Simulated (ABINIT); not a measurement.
# ZrSe2 (P-3m1) in ABINIT: notebook

The runs below take ZrSe2 through band structure, with rPW86PBE, PBE, LDA.

Everything below comes from runs of ABINIT 10.8.3 (patched build). Logs are shortened: lines on timing, memory, paths and dates and some standing lists are left out, and cuts for length are marked. The log counts tension as positive stress, the text compression.

**What was measured.**

From “Stress-Tuned Optical Transitions in Layered 1T-MX2 (M= Hf, Zr, Sn; X= S, Se) Crystals”, 2022, arxiv:2210.12074, for a bulk crystal of ZrSe2: band gap 1.2 eV (indirect).

How close the calculation comes is told below.

### Step 1. The structure

It takes space group P-3m1 (No. 164, trigonal). Conventional cell: a = 3.798 Å, b = 3.798 Å, c = 6.192 Å, α = 90.00°, β = 90.00°, γ = 120.00°. Around Zr (site symmetry -3m) lie 6 Se at 2.68 Å. Se (site symmetry 3m) is surrounded by 3 Zr at 2.68 Å.

### Step 2. Band structure, rPW86PBE

File run.abi:

```
# Datasets: ground state, then fixed potential
ndtset 2

# Pseudopotentials
pp_dirpath "./"
pseudos "Zr.GGA_PBE-JTH.xml, Se.GGA_PBE-JTH.xml"

# Structure
acell 3*1.0
rprim
     7.1771798213     0.0000000000     0.0000000000
    -3.5885899107     6.2156200529     0.0000000000
     0.0000000000     0.0000000000    11.7011841637
ntypat 2
znucl 40 34
natom 3
typat 1 2 2
xred
     0.0000000000     0.0000000000     0.0000000000
     0.6666666667     0.3333333333     0.7500000000
     0.3333333333     0.6666666667     0.2500000000

# Plane-wave basis
ecut 17.0
pawecutdg 34.0

# Exchange and correlation
ixc -144130

# Bands and occupations
occopt 3
tsmear 0.05 eV

# SCF cycle
nstep 100

# Output
iomode 3
prtwf 0
prteig 0
prtebands 0
prtden1 1

# Dataset 1
kptopt1 1
ngkpt1 8 8 5
nshiftk1 1
shiftk1 0.0 0.0 0.0
nband1 16
tolvrs1 1.0e-9

# Dataset 2: bands along G-M-K-G-A-L-H-A
iscf2 -2
getden2 1
nband2 20
nbdbuf2 2
tolwfr2 1.0e-12
kptopt2 -7
ndivsm2 5
prteig2 1
kptbounds2
     0.0000000000     0.0000000000     0.0000000000
     0.5000000000     0.0000000000     0.0000000000
     0.3333333333     0.3333333333     0.0000000000
     0.0000000000     0.0000000000     0.0000000000
     0.0000000000     0.0000000000     0.5000000000
     0.5000000000     0.0000000000     0.5000000000
     0.3333333333     0.3333333333     0.5000000000
     0.0000000000     0.0000000000     0.5000000000
```

Potentials or basis: JTH PAW PBE v2.0.

Run with:

```console
$ abinit run.abi > log 2>&1
```

run.abo:

```text
.Version 10.8.3 of ABINIT
 DATASET    1 : space group P-3 m 1 (#164); Bravais hP (primitive hexag.)
================================================================================
 Values of the parameters that define the memory need for DATASET  1.
     intxc =       0    ionmov =       0      iscf =      17    lmnmax =      18
     lnmax =       6     mgfft =      45  mpssoang =       3    mqgrid =    3072
     natom =       3  nloc_mem =       2    nspden =       1   nspinor =       1
    nsppol =       1      nsym =      12    n1xccc =       1    ntypat =       2
    occopt =       3   xclevel =       2
       mpw =        1768          nfft =       40500          nkpt =          40
 PAW method is used; the additional fine FFT grid is defined by:
   mgfftf=        64    nfftf =    102400
================================================================================
================================================================================

 DATASET    2 : space group P-3 m 1 (#164); Bravais hP (primitive hexag.)
================================================================================
 Values of the parameters that define the memory need for DATASET  2.
     intxc =       0    ionmov =       0      iscf =      -2    lmnmax =      18
     lnmax =       6     mgfft =      45  mpssoang =       3    mqgrid =    3072
     natom =       3  nloc_mem =       2    nspden =       1   nspinor =       1
    nsppol =       1      nsym =      12    n1xccc =       1    ntypat =       2
    occopt =       3   xclevel =       2
       mpw =        1776          nfft =       40500          nkpt =          56
 PAW method is used; the additional fine FFT grid is defined by:
   mgfftf=        64    nfftf =    102400
================================================================================
================================================================================

--------------------------------------------------------------------------------
------------- Echo of variables that govern the present computation ------------
--------------------------------------------------------------------------------
 -outvars: echo values of preprocessed input variables --------
            acell      1.0000000000E+00  1.0000000000E+00  1.0000000000E+00 Bohr
              amu      9.12240000E+01  7.89600000E+01
             ecut      1.70000000E+01 Hartree
           getden1          0
           getden2          1
             iscf1         17
             iscf2         -2
                       outvar_i_n : Printing only first  50 k-points.
              ixc     -144130
           jdtset        1    2
                       outvar_i_n : Printing only first  50 k-points.
           kptopt1          1
           kptopt2         -7
         kptrlatt        8    0    0      0    8    0      0    0    5
          kptrlen1     5.74174386E+01
          kptrlen2     3.00000000E+01
            natom           3
            nband1         16
            nband2         20
           nbdbuf1          0
           nbdbuf2          2
           ndtset           2
           ndivsm1          0
           ndivsm2          5
            ngfft          30      30      45
          ngfftdg          40      40      64
             nkpt1         40
             nkpt2         56
            nstep         100
             nsym          12
           ntypat           2
           occopt           3
        pawecutdg      3.40000000E+01 Hartree
         pawxcdev           0
        prtebands           0
           prteig1          0
           prteig2          1
            prtwf           0
            rprim      7.1771798213E+00  0.0000000000E+00  0.0000000000E+00
                      -3.5885899107E+00  6.2156200529E+00  0.0000000000E+00
                       0.0000000000E+00  0.0000000000E+00  1.1701184164E+01
           shiftk1     0.00000000E+00  0.00000000E+00  0.00000000E+00
           shiftk2     5.00000000E-01  5.00000000E-01  5.00000000E-01
          spgroup         164
           tolvrs1     1.00000000E-09
           tolvrs2     0.00000000E+00
           tolwfr1     0.00000000E+00
[... 260 lines left out ...]
  9.26E-13  2.75E-13  6.67E-13  3.35E-13  4.06E-13  2.84E-13  8.13E-13  2.49E-13
  2.16E-13  6.32E-13  5.59E-13  6.73E-13  2.78E-13  2.81E-13  7.37E-13  9.44E-13
  1.78E-13  6.59E-13  3.16E-13  5.33E-10
 -1.7049E+00 -8.9557E-01 -8.9190E-01 -8.9190E-01 -3.6810E-01 -3.2273E-01
 -5.2100E-02  1.8622E-02  1.8622E-02  1.1656E-01  1.1656E-01  1.1856E-01
  1.5746E-01  1.5746E-01  1.7667E-01  2.7718E-01  2.7718E-01  2.9323E-01
  3.0930E-01  4.5110E-01
 Non-SCF case, kpt    2 (  0.05556  0.00000  0.00000), residuals and eigenvalues=
  6.25E-13  8.46E-13  3.97E-13  3.69E-13  5.13E-13  5.79E-13  4.49E-13  1.96E-13
  7.55E-13  7.76E-13  3.73E-13  2.79E-13  4.42E-13  4.49E-13  2.27E-13  3.55E-13
[... 423 lines left out ...]
  2.22E-13  2.30E-13  7.43E-13  2.42E-13  2.78E-13  3.62E-13  4.33E-13  1.98E-13
  3.43E-13  4.00E-13  7.44E-11  4.68E-06
 -1.7049E+00 -8.9553E-01 -8.9208E-01 -8.9193E-01 -3.5749E-01 -3.3631E-01
 -9.7208E-03  1.3285E-02  2.0816E-02  4.9589E-02  1.0164E-01  1.0637E-01
  1.5936E-01  1.6015E-01  1.9451E-01  2.8275E-01  2.9033E-01  3.3572E-01
  3.7110E-01  4.3955E-01
 Non-SCF case, kpt   56 (  0.00000  0.00000  0.50000), residuals and eigenvalues=
  4.31E-13  2.92E-13  4.28E-13  4.96E-13  2.17E-13  9.44E-13  3.05E-13  2.74E-13
  6.58E-13  4.24E-13  1.90E-13  3.08E-13  9.40E-13  5.53E-13  1.85E-13  6.09E-13
  6.83E-13  2.31E-13  1.58E-09  4.99E-04
 -1.7049E+00 -8.9557E-01 -8.9189E-01 -8.9189E-01 -3.5836E-01 -3.3641E-01
 -1.0719E-02  2.0325E-02  2.0325E-02  4.2032E-02  1.1044E-01  1.1044E-01
  1.5644E-01  1.5644E-01  1.9088E-01  2.9188E-01  2.9188E-01  3.2613E-01
  3.6821E-01  4.3940E-01

--- !ResultsGS
iteration_state: {dtset: 2, }
comment   : Summary of ground state results
lattice_vectors:
- [  7.1771798,   0.0000000,   0.0000000, ]
- [ -3.5885899,   6.2156201,   0.0000000, ]
- [  0.0000000,   0.0000000,  11.7011842, ]
lattice_lengths: [   7.17718,    7.17718,   11.70118, ]
lattice_angles: [ 90.000,  90.000, 120.000, ] # degrees, (23, 13, 12)
lattice_volume:   5.2199711E+02
convergence: {deltae:  0.000E+00, res2:  0.000E+00, residm:  9.961E-13, diffor:  0.000E+00, }
etotal    :  -6.69655263E+01
entropy   :   0.00000000E+00
fermie    :   1.25944341E-01
cartesian_stress_tensor: null
pressure_GPa: null
xred      :
- [  0.0000E+00,   0.0000E+00,   0.0000E+00, Zr]
- [  6.6667E-01,   3.3333E-01,   7.5000E-01, Se]
- [  3.3333E-01,   6.6667E-01,   2.5000E-01, Se]
cartesian_forces: null
force_length_stats: {min: null, max: null, mean: null, }
...

 Integrated electronic density in atomic spheres:
 ------------------------------------------------
 Atom  Sphere_radius  Integrated_density
    1        2.22030          8.93579390
    2        2.21132          4.02740710
    3        2.21132          4.02740710

================================================================================

 ----iterations are completed or convergence reached----

 Mean square residual over all n,k,spin=   50.791E-14; max=  99.611E-14
 reduced coordinates (array xred) for    3 atoms
       0.000000000000      0.000000000000      0.000000000000
       0.666666666667      0.333333333333      0.750000000000
       0.333333333333      0.666666666667      0.250000000000

 cartesian coordinates (angstrom) at end:
    1      0.00000000000000     0.00000000000000     0.00000000000000
    2      1.89899999869529     1.09638816046499     4.64399999685630
    3     -0.00000000001764     2.19277632092998     1.54799999895210
 length scales=  1.000000000000  1.000000000000  1.000000000000 bohr
              =  0.529177210544  0.529177210544  0.529177210544 angstroms
 Eigenvalues (hartree) for nkpt=  56  k points:
 kpt#   1, nband= 20, wtk=  1.00000, kpt=  0.0000  0.0000  0.0000 (reduced coord)
  -1.70491   -0.89557   -0.89190   -0.89190   -0.36810   -0.32273   -0.05210    0.01862
   0.01862    0.11656    0.11656    0.11856    0.15746    0.15746    0.17667    0.27718
   0.27718    0.29323    0.30930    0.45110
 kpt#   2, nband= 20, wtk=  1.00000, kpt=  0.0556  0.0000  0.0000 (reduced coord)
  -1.70490   -0.89552   -0.89210   -0.89194   -0.36707   -0.32285   -0.05054    0.01698
   0.01924    0.10566    0.11162    0.11875    0.15994    0.16260    0.17849    0.27060
   0.27668    0.30009    0.32108    0.44872
 kpt#   3, nband= 20, wtk=  1.00000, kpt=  0.1111  0.0000  0.0000 (reduced coord)
  -1.70486   -0.89539   -0.89268   -0.89207   -0.36408   -0.32319   -0.04595    0.01285
   0.02097    0.08252    0.10145    0.11777    0.16049    0.17316    0.18392    0.26302
   0.27591    0.31825    0.34403    0.44238
 kpt#   4, nband= 20, wtk=  1.00000, kpt=  0.1667  0.0000  0.0000 (reduced coord)
  -1.70480   -0.89518   -0.89357   -0.89226   -0.35939   -0.32372   -0.03863    0.00793
   0.02339    0.05616    0.09085    0.11264    0.15766    0.18389    0.19104    0.26226
   0.27649    0.34187    0.36824    0.43915
 kpt#   5, nband= 20, wtk=  1.00000, kpt=  0.2222  0.0000  0.0000 (reduced coord)
[... 193 lines left out ...]
   0.02298    0.06530    0.07315    0.08382    0.16781    0.17314    0.21376    0.25458
   0.27846    0.37582    0.39002    0.43241
 kpt#  54, nband= 20, wtk=  1.00000, kpt=  0.0606  0.0606  0.5000 (reduced coord)
  -1.70487   -0.89541   -0.89259   -0.89205   -0.35496   -0.33604   -0.00694    0.00207
   0.02202    0.06206    0.08362    0.09639    0.16495    0.16603    0.20367    0.26720
   0.28568    0.35427    0.37926    0.43995
 kpt#  55, nband= 20, wtk=  1.00000, kpt=  0.0303  0.0303  0.5000 (reduced coord)
  -1.70490   -0.89553   -0.89208   -0.89193   -0.35749   -0.33631   -0.00972    0.01329
   0.02082    0.04959    0.10164    0.10637    0.15936    0.16015    0.19451    0.28275
   0.29033    0.33572    0.37110    0.43955
 kpt#  56, nband= 20, wtk=  1.00000, kpt=  0.0000  0.0000  0.5000 (reduced coord)
  -1.70491   -0.89557   -0.89189   -0.89189   -0.35836   -0.33641   -0.01072    0.02032
   0.02032    0.04203    0.11044    0.11044    0.15644    0.15644    0.19088    0.29188
   0.29188    0.32613    0.36821    0.43940

== END DATASET(S) ==============================================================
================================================================================

 -outvars: echo values of variables after computation  --------
            acell      1.0000000000E+00  1.0000000000E+00  1.0000000000E+00 Bohr
           etotal1    -6.6965526310E+01
            fcart1    -5.0022344713E-29 -2.8880414185E-29 -0.0000000000E+00
                       1.0004468943E-28  5.7760828371E-29 -1.1539720720E-02
                      -5.0022344713E-29 -2.8880414185E-29  1.1539720720E-02
            rprim      7.1771798213E+00  0.0000000000E+00  0.0000000000E+00
                      -3.5885899107E+00  6.2156200529E+00  0.0000000000E+00
                       0.0000000000E+00  0.0000000000E+00  1.1701184164E+01
           strten1    -1.7276354555E-04 -1.7276354582E-04 -1.8811843505E-04
                       0.0000000000E+00  0.0000000000E+00  5.3867323389E-14
           xangst      0.0000000000E+00  0.0000000000E+00  0.0000000000E+00
                       1.8989999987E+00  1.0963881605E+00  4.6439999969E+00
                      -1.7639203761E-11  2.1927763209E+00  1.5479999990E+00
             xred      0.0000000000E+00  0.0000000000E+00  0.0000000000E+00
                       6.6666666667E-01  3.3333333333E-01  7.5000000000E-01
                       3.3333333333E-01  6.6666666667E-01  2.5000000000E-01
 Calculation completed.
```

Run time: 69 s. Hardware: 1 thread of Arm Neoverse V2, shared host; peak memory 0.14 GiB.

Results:

```yaml
Free_energy: -1822.2248 eV
Pressure: 5.2 GPa
Largest_force: 0.593 eV/Å
Band_gap_on_the_k_mesh: 0.43 eV, indirect (least direct gap 1.06 eV)
Band_gap_along_the_path: 0.39 eV, indirect (least direct gap 1.06 eV)
Valence_electrons_inside_the_program's_atomic_spheres: Zr 8.94; Se 4.03
```

Forces in eV/Å, atoms in the order of the input:
```
Zr   0.000  0.000  0.000
Se   0.000  0.000 -0.593
Se   0.000  0.000  0.593
```

Levels at the corners of the path, in eV from the valence-band top:
```csv
point,band 8,band 9,band 10,band 11,band 12,band 13,band 14,band 15,band 16,band 17
Γ,-2.72,-2.72,-0.06,-0.06,-0.01,1.05,1.05,1.58,4.31,4.31
M,-2.89,-2.66,-2.50,-2.13,-1.35,0.59,2.49,2.84,4.81,5.04
K,-3.52,-3.52,-2.29,-2.29,-1.72,1.70,2.59,2.59,4.04,4.04
Γ,-2.72,-2.72,-0.06,-0.06,-0.01,1.05,1.05,1.58,4.31,4.31
A,-2.68,-2.68,-2.09,-0.23,-0.23,1.03,1.03,1.96,4.71,4.71
L,-3.56,-2.68,-2.52,-1.04,-0.96,0.39,2.49,2.82,4.46,5.06
H,-3.68,-3.33,-2.35,-2.00,-2.00,1.76,2.20,2.20,4.85,4.85
A,-2.68,-2.68,-2.09,-0.23,-0.23,1.03,1.03,1.96,4.71,4.71
```

Caveat: the PAW data sets were made with another functional, which shifts forces and pressure a little.

(Continued in part 2 of 2.)
